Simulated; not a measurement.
# SrZrO3: candidate structures

Which of 2 starting structures gives the lowest energy for SrZrO3? Each is relaxed alike.

Method: DFT PBE, scalar-relativistic, plane waves, PAW.

## 1. The structure to begin with

The structure is tetragonal, space group I4/mcm (No. 140). The conventional cell has a = 5.770 Å, b = 5.770 Å, c = 8.369 Å, α = 90.00°, β = 90.00°, γ = 90.00°. Sr (site symmetry -42m) has 8 O at 2.61 to 2.88 Å in its first shell of neighbours. Zr (site symmetry 4/m) has 6 O at 2.09 Å in its first shell of neighbours. Around O (site symmetry m2m) lie 2 Zr at 2.09 Å and 2 Sr at 2.61 Å. O (site symmetry 422) has 2 Zr at 2.09 Å and 4 Sr at 2.88 Å in its first shell of neighbours.

Structure file:

```
CELL_PARAMETERS angstrom
-2.88484 2.88484 4.18429
2.88484 -2.88484 4.18429
2.88484 2.88484 -4.18429
ATOMIC_POSITIONS crystal
Sr 0.75000 0.25000 0.50000
Sr 0.25000 0.75000 0.50000
Zr 0.00000 0.00000 0.00000
Zr 0.50000 0.50000 0.00000
O 0.19177 0.69177 0.88354
O 0.69177 0.80823 0.50000
O 0.30823 0.19177 0.50000
O 0.80823 0.30823 0.11646
O 0.25000 0.25000 0.00000
O 0.75000 0.75000 0.00000
```

This is candidate A: structure listed in a database for this formula (I4/mcm, No. 140).

## 2. Quick check of gap, pressure and forces (candidate A)

The input, input.yaml:

```yaml
crystal:
  lattice:
    - [-2.8848365775, 2.8848365775, 4.184288115]
    - [2.8848365775, -2.8848365775, 4.184288115]
    - [2.8848365775, 2.8848365775, -4.184288115]
  atoms:
    - { symbol: Sr, position: [0.75, 0.25, 0.5] }
    - { symbol: Sr, position: [0.25, 0.75, 0.5] }
    - { symbol: Zr, position: [0.0, 0.0, 0.0] }
    - { symbol: Zr, position: [0.5, 0.5, 0.0] }
    - { symbol: O, position: [0.19176805, 0.69176805, 0.8835361] }
    - { symbol: O, position: [0.69176805, 0.80823195, 0.5] }
    - { symbol: O, position: [0.30823195, 0.19176805, 0.5] }
    - { symbol: O, position: [0.80823195, 0.30823195, 0.1164639] }
    - { symbol: O, position: [0.25, 0.25, 0.0] }
    - { symbol: O, position: [0.75, 0.75, 0.0] }
basis:
  ecutwfc: 420
kpoints:
  mp_grid: { grid: [4, 4, 4] }
hamiltonian:
  xc: pbe
scf:
  occupations: { method: gaussian, width: 0.1 }
  lower_state_search: "off"
output:
  forces: true
  stress: true
  eigenvalues: true
```

Run with:

```bash
$ dft run input.yaml --threads 1 --pin off --max-ram 2560MiB --backend cpu --events-out ev --progress --plain --runs-dir out
```

The program printed (excerpt; [...] marks lines left out):

```text
[...]
SCF converged after 7 iterations
Free energy (F): -18878.682526 eV
[...]
E sigma→0 (E₀):  -18878.682526 eV
Fermi energy:    10.846184 eV
[...]
--- Forces (eV/Å), atoms counted from 1 ---
  atom   1  Sr     0.00000000    -0.00000000     0.00000000
  atom   2  Sr    -0.00000000     0.00000000    -0.00000000
  atom   3  Zr     0.00000000    -0.00000000     0.00000000
  atom   4  Zr     0.00000000    -0.00000000    -0.00000000
  atom   5  O     -0.03319169    -0.03319169    -0.00000000
  atom   6  O      0.03319169    -0.03319169     0.00000000
  atom   7  O     -0.03319169     0.03319169    -0.00000000
  atom   8  O      0.03319169     0.03319169     0.00000000
[...]
--- Stress (GPa, compression-positive) ---
        2.822191       0.000000       0.000000
        0.000000       2.822191      -0.000000
        0.000000      -0.000000       2.361199
  P = ⅓ Tr σ = 2.6685 GPa (26.685 kbar)
--- Band table (eV; the first three rows and the last of 13) ---
[...]
```

Wall time 7.1 s (1 thread of Arm Neoverse V1, shared host); peak memory 0.41 GiB.

The probe gives pressure 2.7 GPa, largest force 0.05 eV/Å, gap on this mesh 3.72 eV. By this gap the next run takes a mesh of 6×6×6 and a smearing of 0.02 eV.

## 3. Relaxing cell and atoms (candidate A)

input.yaml: that of step 2 with these lines changed.

```diff
@@ -19,3 +19,3 @@
 kpoints:
-  mp_grid: { grid: [4, 4, 4] }
+  mp_grid: { grid: [6, 6, 6] }
 hamiltonian:
@@ -23,4 +23,3 @@
 scf:
-  occupations: { method: gaussian, width: 0.1 }
-  lower_state_search: "off"
+  occupations: { method: gaussian, width: 0.02 }
 output:
@@ -29 +28,6 @@
   eigenvalues: true
+relax:
+  adjacent_minimum: "off"
+  f_tol: 0.01
+  max_steps: 80
+  cell: { stress_tol: 0.05 }
```

Run with:

```bash
$ dft run input.yaml --threads 1 --pin off --max-ram 2560MiB --backend cpu --events-out ev --progress --plain --runs-dir out
```

The program printed:

```text
Warning: RAYON_NUM_THREADS=1 ignored (pool sized by the plan → 1); use --threads N
Engine: dft, aarch64-unknown-linux-gnu
Pseudopotentials: kind: paw
Pseudopotential: Sr, paw, valence charge 10, recommended cutoff 420 eV (normal), Sr.paw
Pseudopotential: Zr, paw, valence charge 12, recommended cutoff 420 eV (normal), Zr.paw
Pseudopotential: O, paw, valence charge 6, recommended cutoff 420 eV (normal), O.paw
Functional definition: PBE
  parameter kappa = 0.804
  parameter beta = 0.06672455060314922
  exchange = pbe_x(kappa = kappa, mu = beta*pi^2/3)
  correlation = pbe_c(beta = beta)
Crystal: 10 atoms, lattice volume = 139.291 Å³
Basis set: ecut = 420 eV, 2717 PW (Γ), exchange–correlation on 80×80×80 points (8 copies of the dense FFT grid, shifted against one another)
Bands: 50, of which v1, the nominal top of the filled ones, is band 40 counted from 1 (39 counted from 0)
Symmetry: 16 space group operations
Space group: I4/mcm (ITA 140), of the structure as read, at distance tolerance 5.2e-5 Å
k-points: 30 of 216
Non-local potential: Sr, projectors of the file, l = 0: 3, l = 1: 2, l = 2: 2
Non-local potential: Zr, projectors of the file, l = 0: 3, l = 1: 2, l = 2: 2, l = 3: 2
Non-local potential: O, projectors of the file, l = 0: 2, l = 1: 2, l = 2: 1
PAW form: soft (Blöchl's): semilocal exchange-correlation on the pseudo side does not see the compensation charge
PAW one-centre angular grid: Sr, 110 points (default); XC on 64 Gauss nodes
PAW one-centre angular grid: Zr, 590 points (default); XC on 64 Gauss nodes
PAW one-centre angular grid: O, 110 points (default); XC on 64 Gauss nodes
Initial density: superposition of atomic densities (neutral atoms: chi_scale 0, normalization atom), corrected by the library's trained network
Initial wavefunctions: pseudopotential atomic-orbital guess
Functional: x = pbe(κ = 0.804, μ = 0.2195149727645171), c = pbe(β = 0.06672455060314922)
SCF iter   1: F=—  HF=-18878.681973 eV  |F-HF|=—  |Δ(HF+E_count)|=         —  Δρ=1.09e-3  dr2=1.12e-3  ethr=1.77e-3  ⟨swp⟩=9.7  Hψ=7650  notcnv=0  defer=7
preconditioner: auto → Resta (q_TF=auto, 2.487 Å⁻¹)  ε∞=3.7  [insulator: Δε(μ)=3.702 eV  Ē_g=16.196 eV  σ=0.020 eV  W_gap=1.00  n_scr=26 (ndim 8)  ℏωp=26.7 eV  f_vac=0.002  D(μ)=0.00/eV (n_scr^D=0)  ε∞_Penn≈3.7]
SCF iter   2: F=—  HF=-18878.683132 eV  |F-HF|=—  |Δ(HF+E_count)|=   1.16e-3  Δρ=5.07e-4  dr2=2.11e-4  ethr=1.39e-6  ⟨swp⟩=3.1  Hψ=3836  notcnv=0  defer=97
SCF iter   3: F=—  HF=-18878.683391 eV  |F-HF|=—  |Δ(HF+E_count)|=   2.59e-4  Δρ=2.46e-4  dr2=5.57e-5  ethr=2.63e-7  ⟨swp⟩=2.0  Hψ=2261  notcnv=0  defer=97
SCF iter   4: F=—  HF=-18878.683420 eV  |F-HF|=—  |Δ(HF+E_count)|=   2.84e-5  Δρ=1.17e-4  dr2=1.65e-5  ethr=6.97e-8  ⟨swp⟩=2.0  Hψ=2294  notcnv=0  defer=97
SCF iter   5: F=—  HF=-18878.683421 eV  |F-HF|=—  |Δ(HF+E_count)|=   1.83e-6  Δρ=2.72e-5  dr2=7.94e-7  ethr=2.07e-8  ⟨swp⟩=2.0  Hψ=2150  notcnv=0  defer=97
SCF iter   6: F=—  HF=-18878.683422 eV  |F-HF|=—  |Δ(HF+E_count)|=   5.34e-7  Δρ=9.11e-6  dr2=1.33e-7  ethr=9.92e-10  ⟨swp⟩=2.2  Hψ=2267  notcnv=0  defer=97
SCF iter   7: F=-18878.683422 eV  HF=-18878.683422 eV  |F-HF|=6.23e-9  |Δ(HF+E_count)|=   5.73e-9  Δρ=4.09e-6  dr2=1.89e-8  ethr=1.25e-10  ⟨swp⟩=13.5  Hψ=7394  notcnv=0
SCF 1 converged in 7 iterations: F = -18878.683422 eV  dr2 = 1.89e-8
relax step   1: F+E_penalty+E_count = -18878.68342193 eV  Δ(F+E_penalty+E_count) = +0.000e0 eV  max|allowed force component| = 3.304e-2 eV/Å  Δτ_max = 0.0000 Å  P = +2.668 GPa  Ω = 139.291 Å³  (7 SCF iters, dr2 threshold 1.00e-7 eV, accepted)
Crystal: 10 atoms, lattice volume = 142.724 Å³
Basis set: ecut = 420 eV, 2759 PW (Γ), exchange–correlation on 80×80×80 points (8 copies of the dense FFT grid, shifted against one another)
Initial density: handed on by an earlier stage of this run
Initial wavefunctions: those handed on with the density
iter 1 solved again at ethr=7.97e-6 eV; its pass at ethr=3.10e-3 eV (dr2=6.38e-3 eV) is discarded
SCF iter   1: F=—  HF=-18878.688632 eV  |F-HF|=—  |Δ(HF+E_count)|=         —  Δρ=2.49e-3  dr2=6.30e-3  ethr=7.97e-6  ⟨swp⟩=3.7  Hψ=6833  notcnv=0  defer=1
preconditioner: auto → Resta (q_TF=auto, 2.477 Å⁻¹)  ε∞=3.7  [insulator: Δε(μ)=3.637 eV  Ē_g=16.087 eV  σ=0.020 eV  W_gap=1.00  n_scr=26 (ndim 8)  ℏωp=26.4 eV  f_vac=0.004  D(μ)=0.00/eV (n_scr^D=0)  ε∞_Penn≈3.7]
SCF iter   2: F=—  HF=-18878.687386 eV  |F-HF|=—  |Δ(HF+E_count)|=   1.25e-3  Δρ=9.94e-4  dr2=1.20e-3  ethr=7.87e-6  ⟨swp⟩=2.2  Hψ=2577  notcnv=0
SCF iter   3: F=—  HF=-18878.687284 eV  |F-HF|=—  |Δ(HF+E_count)|=   1.02e-4  Δρ=5.39e-4  dr2=3.54e-4  ethr=1.50e-6  ⟨swp⟩=2.5  Hψ=2330  notcnv=0
SCF iter   4: F=—  HF=-18878.687336 eV  |F-HF|=—  |Δ(HF+E_count)|=   5.17e-5  Δρ=1.11e-4  dr2=1.56e-5  ethr=4.43e-7  ⟨swp⟩=2.0  Hψ=2377  notcnv=0
SCF iter   5: F=—  HF=-18878.687350 eV  |F-HF|=—  |Δ(HF+E_count)|=   1.42e-5  Δρ=7.12e-5  dr2=5.78e-6  ethr=1.95e-8  ⟨swp⟩=2.0  Hψ=2384  notcnv=0
SCF iter   6: F=-18878.687349 eV  HF=-18878.687349 eV  |F-HF|=3.64e-8  |Δ(HF+E_count)|=   7.82e-7  Δρ=1.95e-5  dr2=4.30e-7  ethr=1.25e-9  ⟨swp⟩=6.9  Hψ=7830  notcnv=0
the search or the solves at the SCF's close seem to have found levels that the self-consistency loop had missed (the run counts 1). By its estimate they hold under 1e-12 electrons; where the run keeps them, the occupations were computed again with them
SCF 2 converged in 6 iterations: F = -18878.687349 eV  dr2 = 4.30e-7
relax step   2: F+E_penalty+E_count = -18878.68734897 eV  Δ(F+E_penalty+E_count) = -3.927e-3 eV  max|allowed force component| = 1.097e-3 eV/Å  Δτ_max = 0.0102 Å  P = -1.196 GPa  Ω = 142.724 Å³  energy of the carried Pulay correction = -1.080e-2 eV  (6 SCF iters, dr2 threshold 1.00e-6 eV, accepted)
Crystal: 10 atoms, lattice volume = 141.629 Å³
Basis set: ecut = 420 eV, 2751 PW (Γ), exchange–correlation on 80×80×80 points (8 copies of the dense FFT grid, shifted against one another)
iter 1 solved again at ethr=1.06e-6 eV; its pass at ethr=3.10e-3 eV (dr2=8.51e-4 eV) is discarded
SCF iter   1: F=—  HF=-18878.695107 eV  |F-HF|=—  |Δ(HF+E_count)|=         —  Δρ=7.92e-4  dr2=6.11e-4  ethr=1.06e-6  ⟨swp⟩=2.5  Hψ=6799  notcnv=0  defer=1
preconditioner: auto → Resta (q_TF=auto, 2.481 Å⁻¹)  ε∞=3.7  [insulator: Δε(μ)=3.664 eV  Ē_g=16.127 eV  σ=0.020 eV  W_gap=1.00  n_scr=26 (ndim 8)  ℏωp=26.5 eV  f_vac=0.002  D(μ)=0.00/eV (n_scr^D=0)  ε∞_Penn≈3.7]
SCF iter   2: F=—  HF=-18878.695001 eV  |F-HF|=—  |Δ(HF+E_count)|=   1.05e-4  Δρ=3.38e-4  dr2=1.29e-4  ethr=7.63e-7  ⟨swp⟩=2.1  Hψ=2307  notcnv=0
SCF iter   3: F=—  HF=-18878.694992 eV  |F-HF|=—  |Δ(HF+E_count)|=   9.64e-6  Δρ=1.82e-4  dr2=4.08e-5  ethr=1.62e-7  ⟨swp⟩=2.5  Hψ=2312  notcnv=0
SCF iter   4: F=—  HF=-18878.694995 eV  |F-HF|=—  |Δ(HF+E_count)|=   2.90e-6  Δρ=3.33e-5  dr2=1.33e-6  ethr=5.09e-8  ⟨swp⟩=2.3  Hψ=2437  notcnv=0
SCF iter   5: F=-18878.694995 eV  HF=-18878.694996 eV  |F-HF|=4.57e-7  |Δ(HF+E_count)|=   1.08e-6  Δρ=2.25e-5  dr2=5.82e-7  ethr=1.25e-9  ⟨swp⟩=8.7  Hψ=6960  notcnv=0
SCF 3 converged in 5 iterations: F = -18878.694995 eV  dr2 = 5.82e-7
relax step   3: F+E_penalty+E_count = -18878.69499521 eV  Δ(F+E_penalty+E_count) = -7.646e-3 eV  max|allowed force component| = 4.509e-3 eV/Å  Δτ_max = 0.0051 Å  P = -0.030 GPa  Ω = 141.629 Å³  energy of the carried Pulay correction = -7.386e-3 eV  (5 SCF iters, dr2 threshold 1.00e-6 eV, accepted)
[... 8 lines left out ...]
relax step   4: F+E_penalty+E_count = -18878.69515855 eV  Δ(F+E_penalty+E_count) = -1.633e-4 eV  max|allowed force component| = 2.178e-3 eV/Å  Δτ_max = 0.0008 Å  P = +0.006 GPa  Ω = 141.591 Å³  energy of the carried Pulay correction = -7.266e-3 eV  (4 SCF iters, dr2 threshold 5.85e-8 eV, accepted)
[... 8 lines left out ...]
relax step   5: F+E_penalty+E_count = -18878.69515769 eV  Δ(F+E_penalty+E_count) = +8.657e-7 eV  max|allowed force component| = 4.523e-4 eV/Å  Δτ_max = 0.0003 Å  P = +0.002 GPa  Ω = 141.595 Å³  energy of the carried Pulay correction = -7.279e-3 eV  (4 SCF iters, dr2 threshold 7.86e-9 eV, accepted)
[... 9 lines left out ...]
relax step   6: F+E_penalty+E_count = -18878.70300604 eV  Δ(F+E_penalty+E_count) = -7.848e-3 eV  max|allowed force component| = 4.573e-4 eV/Å  Δτ_max = 0.0000 Å  P = +0.099 GPa  Ω = 141.595 Å³  stress off target by 1.02e-1 GPa  SCF on the basis re-selected at this cell (its energy is not comparable with the rows above)  (6 SCF iters)
[... 9 lines left out ...]
relax step   7: F+E_penalty+E_count = -18878.70274745 eV  Δ(F+E_penalty+E_count) = +2.586e-4 eV  max|allowed force component| = 3.995e-5 eV/Å  Δτ_max = 0.0004 Å  P = +0.003 GPa  Ω = 141.687 Å³  energy of the carried Pulay correction = -2.878e-4 eV  (4 SCF iters, dr2 threshold 2.62e-8 eV, accepted)
iter 1 solved again at ethr=6.16e-7 eV; its pass at ethr=3.10e-3 eV (dr2=4.93e-4 eV) is discarded
SCF iter   1: F=—  HF=-18878.702976 eV  |F-HF|=—  |Δ(HF+E_count)|=         —  Δρ=5.75e-6  dr2=1.78e-8  ethr=6.16e-7  ⟨swp⟩=4.2  Hψ=12134  notcnv=0
eigensolver tolerance schedule: the retry pair's looser diagonalisation over-reported the residual by 27665.84 of it (diagonalisation noise at an unbounded share of the residual, at the tolerance the schedule requests for it); recorded, not acted on — ethr = c·dr2/N_el stays at c = 1.0e-1
preconditioner: auto → Resta (q_TF=auto, 2.480 Å⁻¹)  ε∞=3.7  [insulator: Δε(μ)=3.662 eV  Ē_g=16.123 eV  σ=0.020 eV  W_gap=1.00  n_scr=26 (ndim 8)  ℏωp=26.5 eV  f_vac=0.003  D(μ)=0.00/eV (n_scr^D=0)  ε∞_Penn≈3.7]
SCF iter   2: F=—  HF=-18878.702980 eV  |F-HF|=—  |Δ(HF+E_count)|=   3.70e-6  Δρ=2.65e-6  dr2=5.32e-9  ethr=2.23e-11  ⟨swp⟩=4.0  Hψ=4760  notcnv=0
SCF iter   3: F=—  HF=-18878.702980 eV  |F-HF|=—  |Δ(HF+E_count)|=   4.12e-9  Δρ=1.14e-6  dr2=1.45e-9  ethr=6.65e-12  ⟨swp⟩=2.0  Hψ=2187  notcnv=0
SCF iter   4: F=—  HF=-18878.702980 eV  |F-HF|=—  |Δ(HF+E_count)|=  7.68e-10  Δρ=6.77e-7  dr2=5.67e-10  ethr=1.81e-12  ⟨swp⟩=2.0  Hψ=2384  notcnv=0
SCF iter   5: F=-18878.702980 eV  HF=-18878.702980 eV  |F-HF|=0.00e0  |Δ(HF+E_count)|=  3.27e-11  Δρ=2.43e-7  dr2=9.43e-11  ethr=1.00e-12  ⟨swp⟩=6.1  Hψ=6927  notcnv=0
SCF 8 converged in 5 iterations: F = -18878.702980 eV  dr2 = 9.43e-11
relax step   8: F+E_penalty+E_count = -18878.70297962 eV  Δ(F+E_penalty+E_count) = -2.322e-4 eV  max|allowed force component| = 3.320e-5 eV/Å  Δτ_max = 0.0000 Å  P = +0.005 GPa  Ω = 141.687 Å³  stress off target by 6.12e-3 GPa  SCF on the basis re-selected at this cell (its energy is not comparable with the rows above)  (5 SCF iters)
basis re-selected at this cell: Δ(F+E_penalty+E_count) = -2.322e-4 eV, ΔP = +0.002 GPa vs the last step (what re-selecting the basis moved, of the pressure what is left beyond the Pulay correction that the steps carried, after the strain that the cell walked since its last selection, with what the two solves' SCF thresholds leave and, on support functions, any second-order correction that the steps lacked; it is no measure of the basis error at this ecutwfc). This SCF's stress stands 6.12e-3 GPa from its target on what of the cell is left free (relax.cell.stress_tol is 5.00e-2 GPa) and its largest allowed force component is 3.32e-5 eV/Å (relax.f_tol is 1.00e-2 eV/Å): within both
SCF converged after 5 iterations
Free energy (F): -18878.702980 eV
Harris-Foulkes:  -18878.702980 eV  (|F-HF|=0.00e0)
Internal energy: -18878.702980 eV  (E = F + TS)
E sigma→0 (E₀):  -18878.702980 eV
Fermi energy:    10.615567 eV
--- Per-component energies (eV) ---
  E_band       = -340.374332
  E_kinetic    = 2215.603517
  E_local      = -4485.707204  (includes V_loc(G=0)·N_el)
  E_nonlocal   = 841.568112
  E_hartree    = 1410.456758
  E_xc         = -1120.654756
  E_vxc        = -1281.121989  (∫ρ·V_xc dr)
  E_paw        = -12242.268889  (= ΣΔE_a)
  E_vpaw       = -451.645516  (= ΣTr[D̂ρ^β])
  E_aug_tail   = 0.014863  (compensation charges beyond the density's cutoff)
  E_ewald      = -5497.715381
  E_smearing   = -0.000000  (= −TS)
  E_closure    = 0.000000  (closes the sum)
  Σ components = -18878.702980   (vs F -18878.702980, Δ=0.00e0)
--- Forces (eV/Å), atoms counted from 1 ---
  atom   1  Sr    -0.00000000     0.00000000     0.00000000
  atom   2  Sr    -0.00000000     0.00000000     0.00000000
  atom   3  Zr    -0.00000000     0.00000000    -0.00000000
  atom   4  Zr    -0.00000000    -0.00000000    -0.00000000
  atom   5  O     -0.00003320    -0.00003320     0.00000000
  atom   6  O      0.00003320    -0.00003320     0.00000000
  atom   7  O     -0.00003320     0.00003320     0.00000000
  atom   8  O      0.00003320     0.00003320     0.00000000
  atom   9  O     -0.00000000    -0.00000000     0.00000000
  atom  10  O     -0.00000000     0.00000000     0.00000000
  max |Σ_I F_I| component: 1.55e-17 eV/Å
--- Stress (GPa, compression-positive) ---
        0.006119       0.000000       0.000000
        0.000000       0.006119       0.000000
        0.000000      -0.000000       0.003322
  P = ⅓ Tr σ = 0.0052 GPa (0.052 kbar)
--- Band table (eV; the first three rows and the last of 30) ---
  k-point 0: bands = ["-38.1289", "-38.1183", "-23.8436", "-23.8149", "-16.5211", "-16.4827", "-16.4827", "-16.2952", "-16.2508", "-16.2508", "-7.5322", "-7.5094", "-7.1803", "-6.4333", "-6.4333", "-6.2911", "-6.0416", "-6.0416", "-5.7951", "-5.5744", "-5.5744", "-5.4213", "5.2135", "5.3245", "5.6923", "5.7572", "5.7936", "5.7936", "7.2647", "7.3047", "7.3047", "7.8739", "8.1035", "8.1035", "8.2997", "8.6022", "8.6876", "8.6876", "8.7061", "8.7061", "12.4468", "12.4468", "12.7544", "13.7477", "14.0975", "15.0218", "15.4427", "15.5887", "15.5887", "15.6362"]
  k-point 1: bands = ["-38.1279", "-38.1192", "-23.8413", "-23.8172", "-16.5238", "-16.4859", "-16.4237", "-16.3144", "-16.2933", "-16.2488", "-7.6065", "-7.3881", "-7.0989", "-6.6256", "-6.4953", "-6.4677", "-5.9909", "-5.8122", "-5.7911", "-5.6429", "-5.5604", "-5.2720", "5.2097", "5.4271", "5.6122", "5.9363", "5.9461", "6.1084", "6.8638", "7.2126", "7.2815", "7.6398", "7.6644", "7.9504", "8.0838", "8.5113", "8.5280", "8.5366", "8.5715", "8.7569", "12.4987", "12.9094", "13.2121", "14.2758", "14.4520", "14.9978", "15.1587", "15.6312", "15.7548", "15.7812"]
  k-point 2: bands = ["-38.1260", "-38.1211", "-23.8369", "-23.8217", "-16.5292", "-16.4923", "-16.4363", "-16.3009", "-16.2895", "-16.2448", "-7.7612", "-7.2232", "-7.0484", "-6.9509", "-6.6952", "-6.3973", "-5.8869", "-5.7830", "-5.7094", "-5.5617", "-5.4658", "-5.0559", "5.1945", "5.2616", "5.3713", "5.8071", "6.3174", "6.5243", "7.0399", "7.1147", "7.1692", "7.3096", "7.3855", "7.4575", "7.6615", "8.0254", "8.2929", "8.4550", "8.4954", "8.7827", "12.6145", "13.8088", "13.9921", "14.4621", "14.7843", "15.2138", "15.6417", "15.7997", "16.0486", "16.3784"]
  k-point 29: bands = ["-38.1259", "-38.1213", "-23.8348", "-23.8241", "-16.5324", "-16.4919", "-16.4919", "-16.2807", "-16.2443", "-16.2443", "-7.9398", "-7.3329", "-7.0949", "-6.7127", "-6.7127", "-6.3106", "-5.8653", "-5.8653", "-5.7482", "-5.3822", "-5.3822", "-5.1143", "5.1354", "5.2082", "5.3349", "5.5790", "6.6000", "6.6000", "6.9351", "7.1100", "7.1100", "7.1790", "7.1790", "7.6284", "7.7887", "7.7887", "8.0755", "8.6536", "8.6536", "8.6539", "13.0051", "14.0733", "14.0733", "14.6450", "14.9969", "14.9969", "15.1591", "15.2157", "15.8490", "16.4990"]
--- Relaxed structure (6 steps of the walk, 6 accepted, 2 SCFs on fresh bases) ---
  F+E_penalty+E_count = -18878.70297962 eV   max|allowed force component| = 3.320e-5 eV/Å   (the final SCF, on the basis selected at the relaxed cell)
  cell:  # Å, volume = 141.6867 Å³
    - [-2.904701055325639, 2.904701055325639, 4.198228355935749]
    - [2.904701055325639, -2.904701055325639, 4.198228355935749]
    - [2.904701055325639, 2.904701055325639, -4.198228355935749]
  atoms:
    - { symbol: Sr, position: [0.7500000000000001, 0.24999999999999997, 0.5000000000000001] }
    - { symbol: Sr, position: [0.24999999999999997, 0.7500000000000001, 0.5000000000000001] }
    - { symbol: Zr, position: [9.395698364178142e-21, -2.067053640119222e-20, -1.1274838037014069e-20] }
    - { symbol: Zr, position: [0.5, 0.5, -1.127483803701432e-20] }
    - { symbol: O, position: [0.19231291067471626, 0.6923129106747161, 0.8846258213494324] }
    - { symbol: O, position: [0.692312910674716, 0.8076870893252838, 0.5] }
    - { symbol: O, position: [0.3076870893252838, 0.1923129106747162, 0.5] }
    - { symbol: O, position: [0.8076870893252839, 0.30768708932528377, 0.1153741786505676] }
    - { symbol: O, position: [0.25, 0.25, -1.1274838037013375e-20] }
    - { symbol: O, position: [0.75, 0.75, -1.1274838037013285e-20] }
```

It took 2 min on 1 thread of Arm Neoverse V1, shared host; peak memory 0.49 GiB.

Step by step:

```csv
step,energy from step 1 (eV/cell),largest force component (eV/Å),pressure (GPa),volume (Å³)
1,0.0000,0.0330,2.67,139.29
2,-0.0039,0.0011,-1.20,142.72
3,-0.0116,0.0045,-0.03,141.63
4,-0.0117,0.0022,0.01,141.59
5,-0.0117,0.0005,0.00,141.59
6,-0.0196,0.0005,0.10,141.59
7,-0.0193,0.0000,0.00,141.69
8,-0.0196,0.0000,0.01,141.69
```

Step 1 is the start. Steps 6, 8 each repeat the geometry before them on a plane-wave basis chosen anew, so the energy can jump there without any move.

Lengths and angles in the start's conventional setting:

|  | before | after | change |
| --- | --- | --- | --- |
| a (Å) | 5.770 | 5.809 | +0.7 % |
| b (Å) | 5.770 | 5.809 | +0.7 % |
| c (Å) | 8.369 | 8.396 | +0.3 % |
| volume (Å³/atom) | 13.93 | 14.17 | +1.7 % |
| shortest distance (Å) | 2.092 | 2.099 | +0.3 % |
| space group (0.01 Å) | I4/mcm | I4/mcm | same |

Forces and stress were held to the start's 16 operations: a distortion of lower symmetry was not tested.

[end of part 1 of 3]
